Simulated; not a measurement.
**NaNbO3 (Lueshite): Wannier inputs, tried as typed**

Which of these Wannier inputs for NaNbO3 (Lueshite) end well? Each is run as it stands.

Method: plane waves, PAW; the settings change from run to run, as each input shows.

2 further runs of the same task are left out: 2 that didn't finish.

**1. The system as given**

Symmetry: Pm-3m, No. 221, cubic system. Conventional cell: a = 3.948 Å, b = 3.948 Å, c = 3.948 Å, α = 90.00°, β = 90.00°, γ = 90.00°. Na (site symmetry m-3m) is surrounded by 12 O at 2.79 Å. Around Nb (site symmetry m-3m) lie 6 O at 1.97 Å. O (site symmetry 4/mmm) has 2 Nb at 1.97 Å and 4 Na at 2.79 Å as nearest neighbours.

Structure file:

```
CELL_PARAMETERS angstrom
3.94840 0.00000 0.00000
0.00000 3.94840 0.00000
0.00000 0.00000 3.94840
ATOMIC_POSITIONS crystal
Na 0.00000 0.00000 0.00000
Nb 0.50000 0.50000 0.50000
O 0.50000 0.50000 0.00000
O 0.00000 0.50000 0.50000
O 0.50000 0.00000 0.50000
```

The cell was relaxed beforehand with r2SCAN; those runs aren't shown.

**2. Input 1**

input.yaml

```yaml
crystal:
  lattice:
    - [3.9483982391, 0.0, 0.0]
    - [0.0, 3.9483982391, 0.0]
    - [0.0, 0.0, 3.9483982391]
  atoms:
    - { symbol: Na, position: [0.0, 0.0, 0.0] }
    - { symbol: Nb, position: [0.5, 0.5, 0.5] }
    - { symbol: O, position: [0.5, 0.5, 0.0] }
    - { symbol: O, position: [0.0, 0.5, 0.5] }
    - { symbol: O, position: [0.5, 0.0, 0.5] }
kpoints:
  mp_grid: { grid: [6, 6, 6] }
  band_path:
    path:
      - [[0.0, 0.0, 0.0], [-1.388223519163e-51, 0.5, 4.626308730083e-70], [0.5, 0.5, -1.625916661031e-35], [0.0, 0.0, 0.0], [0.5, 0.5, 0.5], [-1.388223519163e-51, 0.5, 4.626308730083e-70]]
      - [[0.5, 0.5, 0.5], [0.5, 0.5, -1.625916661031e-35]]
    npoints: 10
hamiltonian:
  xc: pbe
scf:
  occupations: { method: fixed }
  n_extra_bands: 14
output:
  forces: false
  stress: false
  eigenvalues: true
  wannier:
    kmesh: [4, 4, 4]
    projections: [{ species: Nb, l: d, shell: 4 }, { species: O, l: p, shell: 2 }]
    minimise: true
    write_hr: true
    conv_tol: 1.0e-08
    max_iter: 3000
    disentanglement: { window: [-2.6, 18.1], frozen_window: [1.4, 10.1] }
```

Run with:

```console
$ dft run input.yaml --threads 2 --pin off --max-ram 20275MiB --backend cpu --events-out ev --progress --plain --runs-dir out
```

The program printed:

```text
scf.n_extra_bands = 14 over 20 filled bands (N_el = 40.0): the run solves 34 bands
Engine: dft, x86_64-unknown-linux-gnu
Pseudopotentials: kind: paw
Pseudopotential: Na, paw, valence charge 9, recommended cutoff 420 eV (normal), Na.paw
Pseudopotential: Nb, paw, valence charge 13, recommended cutoff 420 eV (normal), Nb.paw
Pseudopotential: O, paw, valence charge 6, recommended cutoff 420 eV (normal), O.paw
Functional definition: PBE
  parameter kappa = 0.804
  parameter beta = 0.06672455060314922
  exchange = pbe_x(kappa = kappa, mu = beta*pi^2/3)
  correlation = pbe_c(beta = beta)
Crystal: 5 atoms, lattice volume = 61.555 Å³
Basis set: ecut = 420 eV, 1213 PW (Γ)
Bands: 34, of which v1, the nominal top of the filled ones, is band 20 counted from 1 (19 counted from 0)
Symmetry: 48 space group operations
Space group: Pm-3m (ITA 221), of the structure as read, at distance tolerance 3.9e-5 Å
k-points: 20 of 216
Non-local potential: Na, projectors of the file, l = 0: 3, l = 1: 2, l = 2: 1
Non-local potential: Nb, projectors of the file, l = 0: 3, l = 1: 2, l = 2: 2, l = 3: 1
Non-local potential: O, projectors of the file, l = 0: 2, l = 1: 2, l = 2: 1
PAW form: soft (Blöchl's): semilocal exchange-correlation on the pseudo side does not see the compensation charge
PAW one-centre angular grid: Na, 110 points (default); XC on 64 Gauss nodes
PAW one-centre angular grid: Nb, 590 points (default); XC on 64 Gauss nodes
PAW one-centre angular grid: O, 110 points (default); XC on 64 Gauss nodes
Initial density: superposition of atomic densities (neutral atoms: chi_scale 0, normalization atom), corrected by the library's trained network
Initial wavefunctions: pseudopotential atomic-orbital guess
Functional: x = pbe(κ = 0.804, μ = 0.2195149727645171), c = pbe(β = 0.06672455060314922)
SCF iter   1: F=—  HF=-7745.989963 eV  |F-HF|=—  |Δ(HF+E_count)|=         —  Δρ=1.35e-3  dr2=7.61e-4  ethr=1.77e-3  ⟨swp⟩=4.1  Hψ=2533  notcnv=0  defer=216
preconditioner: auto → Resta (q_TF=auto, 2.539 Å⁻¹)  ε∞=2.7  [insulator: Δε(μ)=1.690 eV  Ē_g=19.902 eV  n_scr=18 (ndim 8)  ℏωp=25.9 eV  f_vac=0.039  ε∞_Penn≈2.7]
SCF iter   2: F=—  HF=-7745.990214 eV  |F-HF|=—  |Δ(HF+E_count)|=   2.51e-4  Δρ=7.11e-4  dr2=2.15e-4  ethr=1.90e-6  ⟨swp⟩=2.0  Hψ=1267  notcnv=0  defer=233
SCF iter   3: F=—  HF=-7745.990258 eV  |F-HF|=—  |Δ(HF+E_count)|=   4.43e-5  Δρ=3.45e-4  dr2=6.28e-5  ethr=5.37e-7  ⟨swp⟩=2.5  Hψ=814  notcnv=0  defer=219
SCF iter   4: F=—  HF=-7745.990267 eV  |F-HF|=—  |Δ(HF+E_count)|=   8.70e-6  Δρ=7.66e-5  dr2=3.78e-6  ethr=1.57e-7  ⟨swp⟩=2.1  Hψ=729  notcnv=0  defer=192
SCF iter   5: F=—  HF=-7745.990266 eV  |F-HF|=—  |Δ(HF+E_count)|=   1.04e-6  Δρ=2.15e-5  dr2=2.22e-7  ethr=9.44e-9  ⟨swp⟩=2.0  Hψ=925  notcnv=0  defer=194
SCF iter   6: F=-7745.990266 eV  HF=-7745.990266 eV  |F-HF|=1.49e-8  |Δ(HF+E_count)|=   1.47e-8  Δρ=7.93e-6  dr2=2.12e-8  ethr=2.50e-10  ⟨swp⟩=8.2  Hψ=3212  notcnv=0
SCF 1 converged in 6 iterations: F = -7745.990266 eV  dr2 = 2.12e-8
NSCF: frozen V_eff on 62 k-points
NSCF: frozen V_eff on 13 k-points
the Wannier pass solved 13 of the 64 points of its mesh, and has the states at the others by symmetry: states obtained by the crystal's operations at points that were solved too leave a residual of 3.62e-13 eV (read by the count's bands and the next), within 4.17e-6 eV
SCF converged after 6 iterations
Free energy (F): -7745.990266 eV
Harris-Foulkes:  -7745.990266 eV  (|F-HF|=1.49e-8)
Internal energy: -7745.990266 eV  (E = F + TS)
E sigma→0 (E₀):  -7745.990266 eV
Fermi energy:    7.403573 eV
--- Per-component energies (eV) ---
  E_band       = -376.547427
  E_kinetic    = 1042.862092
  E_local      = -3137.727624  (includes V_loc(G=0)·N_el)
  E_nonlocal   = 372.300673
  E_hartree    = 1072.928147
  E_xc         = -437.612719
  E_vxc        = -547.596937  (∫ρ·V_xc dr)
  E_paw        = -3808.898765  (= ΣΔE_a)
  E_vpaw       = -252.247996  (= ΣTr[D̂ρ^β])
  E_aug_tail   = 0.007210  (compensation charges beyond the density's cutoff)
  E_ewald      = -2849.849280
  E_smearing   = -0.000000  (= −TS)
  E_closure    = 0.000000  (closes the sum)
  Σ components = -7745.990266   (vs F -7745.990266, Δ=0.00e0)
--- Band table (eV; the first three rows and the last of 20) ---
  k-point 0: bands = ["-47.3674", "-42.6608", "-23.4873", "-23.4873", "-23.4873", "-14.5717", "-14.5717", "-14.5717", "-9.9918", "-9.4856", "-9.4856", "4.8982", "4.8982", "4.8982", "6.2963", "6.2963", "6.2963", "6.6507", "6.6507", "6.6507", "9.1031", "9.1031", "9.1031", "12.2852", "13.1549", "13.1549", "18.6261", "18.6261", "21.6045", "21.6045", "21.6045", "23.5503", "24.9122", "24.9122"]
  k-point 1: bands = ["-47.3668", "-42.6607", "-23.5281", "-23.4859", "-23.4859", "-14.5777", "-14.5715", "-14.5715", "-9.8931", "-9.4802", "-9.2894", "4.3568", "4.8490", "4.8490", "5.8227", "5.9070", "5.9070", "6.2034", "6.5827", "6.5827", "9.1219", "9.8940", "9.8940", "12.7645", "13.1590", "14.2664", "18.2073", "19.0345", "21.5132", "21.5132", "21.7814", "24.3565", "24.3914", "24.4201"]
  k-point 2: bands = ["-47.3656", "-42.6606", "-23.6077", "-23.4830", "-23.4830", "-14.5896", "-14.5710", "-14.5710", "-9.7941", "-9.4693", "-8.7405", "2.8821", "4.6633", "4.6633", "5.1100", "5.4488", "5.4488", "6.0255", "6.5686", "6.5686", "9.1600", "11.1896", "11.1896", "13.1668", "13.8976", "15.7682", "17.2446", "19.9570", "21.3986", "21.3986", "22.6777", "23.3898", "23.3898", "23.6222"]
  k-point 19: bands = ["-47.3599", "-42.6600", "-23.6338", "-23.6338", "-23.6338", "-14.5820", "-14.5820", "-14.5820", "-8.3489", "-8.3489", "-8.3489", "1.8638", "1.8638", "2.7334", "2.7334", "2.7334", "2.8946", "7.4036", "7.4036", "7.4036", "13.0153", "13.0153", "13.0153", "14.8582", "18.9360", "18.9360", "19.2477", "19.2477", "19.2477", "19.7105", "19.7105", "19.7105", "24.3715", "26.6091"]
Error: output.wannier: at mesh point 42 (counted from 0) output.wannier.disentanglement.window holds 13 states for 14 functions, beside 0 of inner shells that are left out. Raise the window's top, and output.wannier.disentanglement.top_band where it is typed. No Wannier file is written
```

Run time: 2.5 s. Hardware: 2 threads of AMD EPYC 7R13 (Zen 3), shared host; peak memory 0.53 GiB.

**Diagnosis.** It ended in an error. At some k point the outer window holds fewer states than there are functions. 

**3. Input 2**

Changes to input.yaml since step 2:

```diff
@@ -22,3 +22,3 @@
   occupations: { method: fixed }
-  n_extra_bands: 14
+  n_extra_bands: 6
 output:
@@ -29,3 +29,6 @@
     kmesh: [4, 4, 4]
-    projections: [{ species: Nb, l: d, shell: 4 }, { species: O, l: p, shell: 2 }]
+    projections:
+      - { species: Nb, l: d, shell: 4 }
+      - { species: O, l: p, shell: 2 }
+      - { species: O, l: d, shell: 3 }
     minimise: true
@@ -33,3 +36,2 @@
     conv_tol: 1.0e-08
-    max_iter: 3000
-    disentanglement: { window: [-2.6, 18.1], frozen_window: [1.4, 10.1] }
+    max_iter: 1000
```

Run with:

```console
$ dft run input.yaml --threads 2 --pin off --max-ram 20275MiB --backend cpu --events-out ev --progress --plain --runs-dir out
```

The program printed:

```text
Error: inconsistent input (output.wannier.projections): the file of O doesn't list 3d, and it can't be added: PBE doesn't bind the shell 3d of the free atom, whose level lies at +0.76 eV. Type an atom or ion with it (hamiltonian.pseudopotentials.projection_atoms), take another file or name another shell
```

Run time: 0.06 s. Hardware: 2 threads of AMD EPYC 7R13 (Zen 3), shared host; peak memory 0.16 GiB.

What is wrong: Refused before any calculation. The shell asked for is neither in the PAW file nor bound in the atom. Fix: project on a shell that the file lists.

**4. Summary**

```tsv
input	settings	ended	fault	time
1	PBE, 14 functions, 4×4×4, window -2.6 to 18.1 eV, frozen 1.4 to 10.1 eV	stopped by an error	at some k point the outer window holds fewer states than there are functions	2.5 s
2	PBE, 29 functions, 4×4×4	refused	the shell asked for is neither in the PAW file nor bound in the atom	0.06 s
```

In words: 1 stopped by an error, 1 refused. No run passed without a fault or warning, so no result is quoted.
